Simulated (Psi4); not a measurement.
**TPSSh/def2-SVPD run of CHF3 (trifluoromethane)**

Aim: the vertical electron affinity of CHF3 (trifluoromethane) at TPSSh/def2-SVPD, from 2 runs. 

Program for the calculation: Psi4 1.11.

**Measured values to compare with.**

NIST CCCBDB quotes, for the gas: dipole moment 1.65 D.

The results are compared with them further down.

### 1 The structure to begin with

CHF3: 5 atoms, total charge 0, spin state singlet. SMILES: `FC(F)F`. The shape is that of a PBE0-D4/def2-TZVP optimisation.

Bond lengths: F1–C2 1.331 Å, C2–F3 1.331 Å, C2–F4 1.331 Å, C2–H5 1.093 Å. Angles: F1–C2–F3 108.5°, F1–C2–F4 108.5°, F3–C2–F4 108.5°, F1–C2–H5 110.4°, F3–C2–H5 110.4°, F4–C2–H5 110.4°.

### 2 Energy and gradient at TPSSh/def2-SVPD

chf3.json

```json
{
 "schema_name": "qcschema_input",
 "schema_version": 1,
 "molecule": {
  "schema_name": "qcschema_molecule",
  "schema_version": 2,
  "symbols": ["F", "C", "F", "F", "H"],
  "geometry": [-1.26356537, -0.6230427, 2.03937354, 0.03684966, 0.10650496, 0.01288793, 1.97920466, -1.46221338, -0.29757517, -1.45994571, -0.06631049, -2.00201365, 0.70745677, 2.04508051, 0.24730846],
  "molecular_charge": 0,
  "molecular_multiplicity": 1,
  "fix_symmetry": "c1",
  "fix_com": true,
  "fix_orientation": true
 },
 "driver": "gradient",
 "model": {
  "method": "tpssh",
  "basis": "def2-SVPD"
 },
 "keywords": {
  "puream": true,
  "e_convergence": 1e-09,
  "d_convergence": 1e-08,
  "scf_type": "pk",
  "dft_radial_points": 99,
  "dft_spherical_points": 590
 }
}
```

Command:

```console
psi4 --qcschema chf3.json -n 1 --memory 2200MB
```

stdout:

```text
[...]
  Running in c1 symmetry.
[...]
  Nuclear repulsion =  133.952934405460695
[...]
  Multiplicity = 1
[...]
  Nalpha       = 17
  Nbeta        = 17
[...]
    Number of basis functions: 97
[...]
   @RKS iter   1:  -337.93447707493289   -9.51819e-02   4.61470e-03 ADIIS/DIIS
[...]
   @RKS iter  10:  -337.99534951944406   -2.21689e-12   1.08078e-09 DIIS
[...]
    Orbital Energies [Eh]
    ---------------------
    Doubly Occupied:
       1A    -24.659852     2A    -24.659840     3A    -24.659839
       4A    -10.385780     5A     -1.291084     6A     -1.200107
       7A     -1.200105     8A     -0.700482     9A     -0.599022
      10A     -0.584363    11A     -0.584362    12A     -0.459787
      13A     -0.459786    14A     -0.423549    15A     -0.423549
      16A     -0.400809    17A     -0.387181
[...]
  @RKS Final Energy:  -337.99534951944406
   => Energetics <=
    Nuclear Repulsion Energy =            133.9529344054606952
    One-Electron Energy =                -734.7879261728205620
    Two-Electron Energy =                 296.4108353494863195
    DFT Exchange-Correlation Energy =     -33.5711931015705147
    Empirical Dispersion Energy =           0.0000000000000000
    VV10 Nonlocal Energy =                  0.0000000000000000
    Total Energy =                       -337.9953495194440620
[...]
 Multipole Moments:
 ------------------------------------------------------------------------------------
     Multipole            Electronic (a.u.)      Nuclear  (a.u.)        Total (a.u.)
 ------------------------------------------------------------------------------------
 L = 1.  Multiply by 2.5417464519 to convert [e a0] to [Debye]
 Dipole X            :          5.9726851           -5.7702031            0.2024821
 Dipole Y            :         17.2652850          -16.6799889            0.5852961
 Dipole Z            :          2.0881027           -2.0173015            0.0708012
 Magnitude           :                                                    0.6233645
[...]
  -Total Gradient:
     Atom            X                  Y                   Z
    ------   -----------------  -----------------  -----------------
       1        0.005925342691     0.003106553421    -0.009371230938
       2       -0.002402068612    -0.006950299084    -0.000834741884
       3       -0.009020058729     0.006979248419     0.001411818256
       4        0.006809537666     0.000559399519     0.009270946218
       5       -0.001291519907    -0.003727919764    -0.000453099282
[...]
```

The result, in JSON:

```text
{
 "driver": "gradient",
 "model": {
  "method": "tpssh",
  "basis": "def2-SVPD"
 },
 "success": true,
 "return_result": [0.00592534269117137, 0.0031065534214443774, -0.009371230938061026, -0.0024020686115955995, -0.0069502990841182445, -0.000834741884228829, -0.0090200587287243, 0.006979248419341583, 0.0014118182561559875, 0.006809537665867171, 0.0005593995189330011, 0.009270946217995124, -0.0012915199065664101, -0.003727919763629739, -0.00045309928219382234],
 "properties": {
  "calcinfo_nbasis": 97,
  "calcinfo_nmo": 97,
  "calcinfo_nalpha": 17,
  "calcinfo_nbeta": 17,
  "calcinfo_natom": 5,
  "nuclear_repulsion_energy": 133.9529344054607,
  "return_energy": -337.99534951944406,
  "return_gradient": [0.00592534269117137, 0.0031065534214443774, -0.009371230938061026, -0.0024020686115955995, -0.0069502990841182445, -0.000834741884228829, -0.0090200587287243, 0.006979248419341583, 0.0014118182561559875, 0.006809537665867171, 0.0005593995189330011, 0.009270946217995124, -0.0012915199065664101, -0.003727919763629739, -0.00045309928219382234],
  "scf_one_electron_energy": -734.7879261728206,
  "scf_two_electron_energy": 296.4108353494863,
  "scf_xc_energy": -33.571193101570515,
  "scf_dipole_moment": [0.20248207280258157, 0.5852961034436639, 0.07080122872673922],
  "scf_total_energy": -337.99534951944406,
  "scf_total_gradient": [0.00592534269117137, 0.0031065534214443774, -0.009371230938061026, -0.0024020686115955995, -0.0069502990841182445, -0.000834741884228829, -0.0090200587287243, 0.006979248419341583, 0.0014118182561559875, 0.006809537665867171, 0.0005593995189330011, 0.009270946217995124, -0.0012915199065664101, -0.003727919763629739, -0.00045309928219382234],
  "scf_iterations": 10
 }
}
```

Wall time 30 s (1 thread of Intel Xeon Platinum 8488C (Sapphire Rapids), shared host); peak memory 1 GiB.

### 3 The doublet anion: the energy at UTPSSh/def2-SVPD

calc.in

```
memory 2200 MB

molecule {
  -1 2
  F
  C 1 r2
  F 2 r3 1 a3
  F 2 r4 1 a4 3 d4
  H 2 r5 1 a5 3 d5

  r2 = 1.331379
  r3 = 1.331384
  a3 = 108.51936
  r4 = 1.331392
  a4 = 108.51995
  d4 = 117.74182
  r5 = 1.092561
  a5 = 110.40751
  d5 = -121.13036
  units angstrom
  symmetry c1
}

set globals {
  basis def2-SVPD
  reference uks
  puream true
  e_convergence 1e-09
  d_convergence 1e-08
  scf_type pk
  dft_radial_points 99
  dft_spherical_points 590
  maxiter 100
}

e_tot, wfn = energy('tpssh', return_wfn=True)
oeprop(wfn, 'DIPOLE', 'MAYER_INDICES', 'QUADRUPOLE')
```

Command:

```console
psi4 calc.in calc.out -n 1
```

calc.out:

```text
[...]
  Running in c1 symmetry.
[...]
  Nuclear repulsion =  133.952939064774910
[...]
  Multiplicity = 2
[...]
  Nalpha       = 18
  Nbeta        = 17
[...]
    Number of basis functions: 97
[...]
   @UKS iter   1:  -337.82415980399435    1.51357e-02   4.80157e-03 ADIIS/DIIS
[...]
   @UKS iter  13:  -337.92227478422291   -2.78533e-12   2.60819e-09 DIIS
[...]
   @S^2 Observed:                7.501340041E-01
[...]
    Orbital Energies [Eh]
    ---------------------
    Alpha Occupied:
       1A    -24.480161     2A    -24.480148     3A    -24.480147
       4A    -10.188046     5A     -1.109986     6A     -1.019942
       7A     -1.019940     8A     -0.516868     9A     -0.413158
      10A     -0.404797    11A     -0.404797    12A     -0.281973
      13A     -0.281972    14A     -0.244955    15A     -0.244954
      16A     -0.222914    17A     -0.201378    18A      0.127573
    Alpha Virtual:
      19A      0.189967    20A      0.195698    21A      0.195699
      22A      0.266571    23A      0.266573    24A      0.279393
      25A      0.280969    26A      0.280970    27A      0.326581
[...]
  @UKS Final Energy:  -337.92227478422291
   => Energetics <=
    Nuclear Repulsion Energy =            133.9529390647749096
    One-Electron Energy =                -740.8783678987342682
    Two-Electron Energy =                 302.6864664606335396
    DFT Exchange-Correlation Energy =     -33.6833124108970665
    Empirical Dispersion Energy =           0.0000000000000000
    VV10 Nonlocal Energy =                  0.0000000000000000
    Total Energy =                       -337.9222747842229069
[...]
 Multipole Moments:
 ------------------------------------------------------------------------------------
     Multipole            Electronic (a.u.)      Nuclear  (a.u.)        Total (a.u.)
 ------------------------------------------------------------------------------------
 L = 1.  Multiply by 2.5417464519 to convert [e a0] to [Debye]
 Dipole X            :          2.3499450           -1.3257348            1.0242102
 Dipole Y            :         -1.4192168            0.8006768           -0.6185399
 Dipole Z            :         -1.0213163            0.5761993           -0.4451170
 Magnitude           :                                                    1.2766078
 L = 2.  Multiply by 1.3450342976 to convert [e a0^2] to [Debye ang]
 Quadrupole XX       :        -61.9340648           34.0691098          -27.8649550
 Quadrupole XY       :        -24.5387550           24.7594879            0.2207329
[...]
```

Run time: 47 s. Hardware: 1 thread of Intel Xeon Platinum 8488C (Sapphire Rapids), shared host; peak memory 1 GiB.

### 4 Summary of results

Level: TPSSh/def2-SVPD.

| quantity | value |
| --- | --- |
| singlet CHF3: total energy | -337.99535 Eh |
| singlet CHF3: dipole moment | 1.58 D |
| singlet CHF3: HOMO energy | -10.54 eV |
| singlet CHF3: LUMO energy | 0.56 eV |
| singlet CHF3: HOMO–LUMO gap | 11.09 eV |
| singlet CHF3: largest force on an atom | 0.592 eV/Å |
| doublet anion: total energy | -337.92227 Eh |
| doublet anion: HOMO energy (highest over α and β) | 3.47 eV |
| doublet anion: LUMO energy (lowest over α and β) | 4.02 eV |
| doublet anion: ⟨S²⟩ | 0.750 |
| vertical electron affinity (to the doublet anion) | -1.988 eV |

What this shows: The anion lies 1.99 eV (46 kcal/mol) above the neutral: the electron isn't bound at this level, and such a value depends on the basis. The largest force (singlet CHF3) is 0.59 eV/Å: the shape isn't a stationary point for this species at this level. At TPSSh/def2-SVPD: Experiment gives 1.65 D for the dipole moment (NIST CCCBDB), so the computed value is 0.07 D (4 %) too low. The HOMO (doublet anion) lies at positive energy, 3.47 eV; only total energies tell whether the electron is bound.
